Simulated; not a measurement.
# SrHfN2 (R-3m): zero-pressure volume and bulk modulus with revPBE + D4

The task here is to estimate one member of a computed series from the others.

Method: DFT revPBE + D4, scalar-relativistic, plane waves, PAW.

## The structure to begin with

Symmetry: R-3m, No. 166, trigonal system. Conventional cell: a = 3.358 Å, b = 3.358 Å, c = 17.757 Å, α = 90.00°, β = 90.00°, γ = 120.00°. Hf (site symmetry -3m) has 6 N at 2.27 Å in its first shell of neighbours. N (site symmetry 3m) has 3 Hf at 2.27 Å and 3 Sr at 2.63 Å in its first shell of neighbours. Sr (site symmetry -3m) is surrounded by 6 N at 2.63 Å.

As a file:

```
CELL_PARAMETERS angstrom
1.67881 0.96926 5.91887
-1.67881 0.96926 5.91887
0.00000 -1.93852 5.91887
ATOMIC_POSITIONS crystal
Hf 0.50000 0.50000 0.50000
N 0.23301 0.23301 0.23301
N 0.76699 0.76699 0.76699
Sr 0.00000 0.00000 0.00000
```

An earlier run at PBE left this cell at 14.447 Å³/atom and 0.18 GPa (8×8×8 mesh), gap on the mesh 0.32 eV.

The first run:

Contents of input.yaml:

```yaml
crystal:
  lattice:
    - [1.6788106462, 0.9692617785, 5.9188741055]
    - [-1.6788106462, 0.9692617785, 5.9188741055]
    - [0.0, -1.938523557, 5.9188741055]
  atoms:
    - { symbol: Hf, position: [0.5, 0.5, 0.5] }
    - { symbol: "N", position: [0.2330058602, 0.2330058602, 0.2330058602] }
    - { symbol: "N", position: [0.7669941398, 0.7669941398, 0.7669941398] }
    - { symbol: Sr, position: [0.0, 0.0, 0.0] }
basis:
  ecutwfc: 420
  ecutrho_ratio: 4
kpoints:
  mp_grid: { grid: [8, 8, 8] }
hamiltonian:
  xc: revpbe
  dispersion: d4
scf:
  occupations: { method: gaussian, width: 0.05 }
output:
  forces: true
  stress: true
  eigenvalues: true
relax:
  f_tol: 0.02
  max_steps: 40
  cell: { stress_tol: 0.2, fix: [volume] }
```

The run is started by

```sh
$ dft run input.yaml --threads 4 --pin off --max-ram 8192MiB --backend cpu --events-out ev --progress --plain --runs-dir out
```

Among the steps run: At the given cell; Stepping to 14.179 Å³/atom; Volume × 0.98 of the new zero; Volume × 1.02 of the new zero; Volume × 0.96 of the new zero; Volume × 1.04 of the new zero.

One table of the session follows, with a row left open; its other results are not shown here.

It belongs to the step «Energy and pressure against volume». 

| volume (Å³/atom) | energy (meV/atom) | pressure (GPa) |
| --- | --- | --- |
| 13.611 | 11.94 | 6.96 |
| 13.895 | ? | ? |
| 14.179 | 0.00 | 0.02 |
| 14.462 | 2.63 | -2.94 |
| 14.746 | 10.22 | -5.60 |

Estimate the missing values for volume (Å³/atom) = 13.895.

Worked estimate for «energy (meV/atom)». A straight line through the neighbours (13.611, 11.94) and (14.179, 0.00) gives 11.94 + (0.00 − 11.94) × (13.895 − 13.611) / (14.179 − 13.611) = 5.97; a parabola fitted to 3 rows on both sides gives 3.10.

**Answer.** energy (meV/atom): 2.89; pressure (GPa): 3.31. In «energy (meV/atom)» the line misses by +3.08 and the parabola by +0.21.

Timing: 7 of the runs behind this (inputs of 4 atoms) took 7.4 to 9.9 s of wall time each (median 9.7 s), on 4 threads of Arm Neoverse V1. Among them: PBE fixed-volume relaxation, 7.4 s. The hosts were shared with other jobs. The program was a development build.
